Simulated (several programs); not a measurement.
# In2Se3 (P-3m1) from semi-empirical methods to plane-wave DFT

In2Se3 (P-3m1) from a database of computed structures, relaxed with r2SCAN+rVV10 in the unnamed code, was computed with several methods. It is trigonal, P-3m1 (No. 164); a = 3.958 Å, c = 9.538 Å in the conventional setting, 25.88 Å³ an atom. In has 6 Se at 2.64–2.95 Å; Se has 6 In at 2.95 Å; Se has 3 In at 2.64 Å. No spin polarisation and no zero-point or thermal motion.

```
In Se
1.0
     3.95784    0.00086   -0.00312
     1.97806    3.42818   -0.00624
     0.00898    0.01538    9.53830
In Se
2 3
Cartesian
  1.9861 1.1557 7.6771
  3.9588 2.2887 1.8519
  0.0000 0.0000 0.0000
  1.9812 1.1474 3.1825
  3.9637 2.2970 6.3465
```

Gaps and times are for a single point on this cell; volume and bulk modulus come from each method's own relaxation or energy curve at fixed shape, which is too stiff where a cell has free coordinates or axes. Times are rough, from shared hosts (AMD EPYC 7R13 Processor; Arm Neoverse V1; NVIDIA H100 80GB HBM3). A dagger marks a closed or tiny gap in a crystal that DFT finds insulating: a failure of the method or a wrong SCF state. A double dagger marks a value from a curve with shape and coordinates held. PM6 (MOPAC), PM7 (MOPAC), GFN2-xTB (tblite) treat a cluster of cells at its zone centre, which samples few k points: where these miss a band edge, the gap comes out too large for that reason alone. Gaps from k meshes are read at a limited set of points (mesh, symmetry points, PBE's band edges), so each method's own least gap may be somewhat smaller. xTB and the PM methods were fitted mostly to molecules, and can miss a solid's gap by electronvolts. Minimal bases can be far off for gaps. Times of the plane-wave rungs are withheld (a dash), since they come from other jobs, hosts and meshes; the meshes of hybrids and Hartree-Fock don't converge their gaps to the digits shown. Curves at held shape can't give the bulk modulus of a layered or molecular crystal, so none is listed. d marks a direct gap, i an indirect one (no mark: not told apart), a dash a value that wasn't computed or didn't pass its checks.

| method | kind | gap (eV) | own volume (Å³/atom) | bulk modulus (GPa) | atoms computed | processor time |
| --- | --- | --- | --- | --- | --- | --- |
| PBE-D3(BJ) | semilocal | – | 25.33 | – | 5 | – |
| r2SCAN+rVV10 | semilocal | – | 25.88 | – | 5 | – |
| PBE-D4 | semilocal | – | 25.43 | – | 5 | – |
| PM6 (MOPAC) | semi-empirical | 4.52 | – | – | cluster | – |
| PM7 (MOPAC) | semi-empirical | 4.62 | 27.54‡ | – | cluster | – |
| GFN2-xTB (tblite) | tight binding | 0.22 | 27.77‡ | – | cluster | – |
| light PBE (260 eV, its own mesh) | light plane-wave | 0.04 i | – | – | 5 | 8.1 s |
| PBE/SZV (CP2K) | small basis | 0.10 i | – | – | 5 | – |
| PBE/DZVP (CP2K) | small basis | 0.00† | 27.33‡ | – | 5 | – |
| PBE0 | hybrid | 1.26 i | – | – | 5 | – |
| PBE | semilocal | 0.03 i | – | – | 5 | – |
| PBE+SOC | semilocal | 0.02 i | – | – | 5 | – |
| LDA | semilocal | overlap 0.13 | – | – | 5 | – |
| r2SCAN | semilocal | 0.31 i | – | – | 5 | – |
| HSE06 | hybrid | 0.62 i | – | – | 5 | – |

Against HSE06 (0.62 eV) and with closed or daggered gaps left aside, the nearest gap at the points sampled is that of r2SCAN (-0.31 eV) and the farthest that of PM7 (MOPAC) (+3.99 eV). HSE06 is only a yardstick of convenience, and nearness to it can be luck.

Runs without a result: GFN1-xTB (tblite) (single point).

Only the rows marked +SOC include spin-orbit coupling.
